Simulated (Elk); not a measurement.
GaAs in Elk: the effect of functional

Crystal: GaAs.

```xyz
4
Lattice="3.9936 0.0000 0.0000 -1.9968 3.4586 0.0000 0.0000 0.0000 6.5861" Properties=species:S:1:pos:R:3 pbc="T T T"
As    1.9968    1.1529    5.7564
As    0.0000    2.3057    2.4633
Ga    1.9968    1.1529    3.2929
Ga    0.0000    2.3057    6.5860
```

Measurements of this composition are mostly on another form, of space group No. 216.

Alike in all runs:

```yaml
Program: Elk 11.2.3 (patched build)
Task: band structure
Potentials_or_basis: APW+lo
rgkmax: 8
k_mesh: 8 × 8 × 4
Occupations: fermi-dirac, width 0.05 eV
Spin: no spin polarisation
```

```csv
functional,gap on the mesh (eV)
PBEsol,0.40
LDA,0.24
TB-mBJ,?
```

**Question.** What does the run with functional TB-mBJ give?

**Answer.** gap on the mesh 1.54 eV.

Caveats: some core charge leaks from the spheres; this is a model potential without an energy functional, so only levels have meaning (some runs).

Wall-clock times with 4 atoms in the input: LDA band structure, 95 s; PBEsol band structure, 97 s; TB-mBJ band structure, 8.4 min. They ran on 4 threads of Intel Xeon Platinum 8259CL (Skylake/Cascade Lake). This isn't a like-for-like benchmark. The hosts were shared with other jobs.
